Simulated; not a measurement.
# Trial inputs on H₂S

All trials start from this input:

```yaml
crystal:
  lattice:
    - [0.0, 2.295309, 2.295309]
    - [2.295309, 0.0, 2.295309]
    - [2.295309, 2.295309, 0.0]
  atoms:
    - { symbol: H, position: [0.75, 0.75, 0.75] }
    - { symbol: H, position: [0.25, 0.25, 0.25] }
    - { symbol: S, position: [0.0, 0.0, 0.0] }
basis:
  ecutwfc: 420
kpoints:
  mp_grid: { grid: [6, 6, 6] }
hamiltonian:
  xc: pbe
scf:
  occupations: { method: gaussian, width: 0.1 }
output:
  forces: true
  stress: true
  eigenvalues: true
```

Command:

```bash
dft run input.yaml --threads 1 --pin off --max-ram 1331MiB --backend cpu --events-out ev --progress --plain --runs-dir out
```

The run converges in 6 SCF iterations on 16 irreducible k-points: pressure 1.44 GPa, no gap.

The inputs are trials, many of them unsound on purpose. Their numbers show the effect of the settings and aren't properties of the material. Each trial's input is given as a difference from the reference's; energies are extrapolated to zero smearing where there is one, and pressure is positive in compression.

Trial 1:

```diff
 basis:
-  ecutwfc: 420
+  ecutwfc: 310
 kpoints:
-  mp_grid: { grid: [6, 6, 6] }
+  mp_grid: { grid: [4, 4, 4], shift: [0.5, 0.5, 0.5] }
 hamiltonian:
+  dispersion: rvv10
 scf:
+  max_iter: 40
+magnetization:
+  spin_polarized: true
+  initial_magnetization: 4.0
+  spin_locking: { lock_magnetization: hard }
```

The program refuses the input:

```text
Error: inconsistent input (hamiltonian.dispersion, hamiltonian.xc): `dispersion: rvv10` has no transferable b for PBE exchange — Sabatini et al. (2013) fitted b=6.3 to rPW86, and the PBE refits of Peng & Perdew (2017) are task-dependent (b=6.6 S22 / b=10.0 layered). Use `xc: {exchange: rpw86 …
```

Next try, with these keys changed back:

```diff
 hamiltonian:
-  dispersion: rvv10
```

The run converges in 7 SCF iterations on 10 irreducible k-points: energy 3.09 eV per atom above the reference, pressure 50.24 GPa, largest force 0.228 eV/Å, no gap, cell moment 4.00 μB. It warns that the cutoff lies under the recommended one, 420 eV for these potentials; that the SCF threshold is loose for the stress; that the mesh lowers the symmetry.

Trial 2:

```diff
+magnetization:
+  spin_polarized: true
+  initial_magnetization: 1.0
+  spin_locking: { lock_magnetization: hard }
```

The run converges in 7 SCF iterations on 16 irreducible k-points: energy 186 meV per atom above the reference, pressure 1.34 GPa, no gap, cell moment 1.00 μB. It warns that the SCF threshold is loose for the stress.

Trial 3:

```diff
 basis:
+  xc_grid: 4
 scf:
-  occupations: { method: gaussian, width: 0.1 }
+  occupations: { method: tetrahedron }
+  n_extra_bands: 2
```

The run converges in 6 SCF iterations on 16 irreducible k-points: energy 1.58 meV per atom below the reference, pressure 1.29 GPa, no gap. It warns that the printed bands weren't solved further after the SCF; that forces and stress under tetrahedra may miss the energy's slope.

Trial 4 (atoms moved):

```diff
 crystal:
   atoms:
-    - { symbol: H, position: [0.75, 0.75, 0.75] }
-    - { symbol: H, position: [0.25, 0.25, 0.25] }
-    - { symbol: S, position: [0.0, 0.0, 0.0] }
+    - { symbol: H, position: [0.7442630625, 0.7655655386, 0.7451442054] }
+    - { symbol: H, position: [0.252210012, 0.2619217395, 0.2514661275] }
+    - { symbol: S, position: [-0.0029961488, 0.0101540881, -0.0008739906] }
 hamiltonian:
+  dispersion: none
```

The run converges in 6 SCF iterations on 112 irreducible k-points: pressure 1.46 GPa, largest force 0.143 eV/Å, no gap.

Trial 5:

```diff
 scf:
-  occupations: { method: gaussian, width: 0.1 }
+  occupations: { method: tetrahedron_uncorrected }
+  n_extra_bands: 3
+  max_iter: 96
+relax:
+  adjacent_minimum: "off"
+  constraints: [{ sites: [0, 1, 2] }]
```

The program refuses the input:

```text
Error: invalid value for `relax.constraints`: every degree of freedom is frozen — there is nothing to relax (a `cell:` block would make this a fixed-fractional-coordinate cell relaxation)
```

Next try, with these keys changed back:

```diff
-relax:
-  adjacent_minimum: "off"
-  constraints: [{ sites: [0, 1, 2] }]
```

The run converges in 6 SCF iterations on 16 irreducible k-points: energy 48.0 meV per atom above the reference, pressure 2.27 GPa, no gap. It warns that the printed bands weren't solved further after the SCF.

Trial 6:

```diff
 basis:
-  ecutwfc: 420
+  ecutwfc: "16 Ry"
 hamiltonian:
+  hubbard: { sites: [{ species: S, l: p, u_eff: 3.6 }], projectors: atomic }
 scf:
-  occupations: { method: gaussian, width: 0.1 }
+  occupations: { method: fermi_dirac, width: "600 K" }
+  eigensolver: { kind: davidson }
+  convergence: { dr2_threshold: "1e-2 eV" }
+  max_iter: 69
 output:
-  stress: true
+  stress: false
```

The run converges in 4 SCF iterations on 16 irreducible k-points: no gap. It warns that the cutoff lies under the recommended one, 420 eV for these potentials; that the count of filled bands differs between k-points; that the SCF threshold is loose for the forces. Under a U the state reached may not be the lowest.

Wall time of the runs with 3 atoms in the input, where recorded: PBE+U single point, 0.84 s; PBE single point (6 runs), 1.1 to 5.6 s each. They ran on one thread (processor not recorded). Each time covers all that its run computed. The program was a development build.
